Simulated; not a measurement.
# Structures of CaH$_{2}$O$_{2}$: which is lowest?

Plane-wave DFT with scalar-relativistic PAW potentials, cutoff 420 eV, Γ-centred meshes chosen by cell and gap, Gaussian smearing with energies taken to zero width. Every cell was relaxed (cell and atoms) in a run of its own, within the symmetry of its start. Functional: PBE.

Relaxed structures (starts from databases or built by putting these elements on another compound's sites):
A. P-3m1, 5 atoms in the computed cell, a = 3.623 Å, c = 4.996 Å; sites (symmetry × multiplicity) Ca -3m. × 1, H 3m. × 2, O 3m. × 2; start: database
B. P6_3/mmc, 10 atoms in the computed cell, a = 3.526 Å, c = 10.414 Å; sites (symmetry × multiplicity) Ca -6m2 × 2, H 3m. × 4, O 3m. × 4; start: built
C. C2/m, 5 atoms in the computed cell, a = 4.397 Å, b = 4.399 Å, c = 5.964 Å, β = 111.0°; sites (symmetry × multiplicity) Ca 2/m × 2, H m × 4, O m × 4; start: built

Q: Rank them by energy. Could pressure change the order?

A:
```tsv
structure	group	E − E(lowest) (meV/atom)	V (Å³/atom)	gap on mesh (eV)
A	P-3m1	0.0	11.36	4.09
B	P6_3/mmc	61	11.21	4.29
C	C2/m	125	10.77	3.55
```

A is lowest, 61 meV/atom under B. C is denser by 0.59 Å³/atom, so pressure favours it: ΔE/ΔV, with ΔE in eV and 1 eV/Å³ = 160.2 GPa, gives about 34 GPa for equal enthalpy if both cells were rigid; at such pressures compression changes ΔV much, so this is a scale only. Without a dispersion term the weakly bound lowest cell is too large, so ΔV and this pressure are artefacts in part: a slight pressure closes the gap between layers first. Other structures may lie lower than all of these, and vibrations aren't counted.

Each cell of CaH2O2 holds layers, and where no dispersion correction was added their binding is poorly described.

Timing: 4 timed runs behind this (PBE cell relaxation; inputs of 5 to 10 atoms) took 8.3 to 26 s of wall time each, on one thread of Arm Neoverse V1. Launch command: `dft run input.yaml --threads 1 --pin off --max-ram 2560MiB --backend cpu --events-out ev --progress --plain --runs-dir out`. The hosts were shared, and the program was a development build.
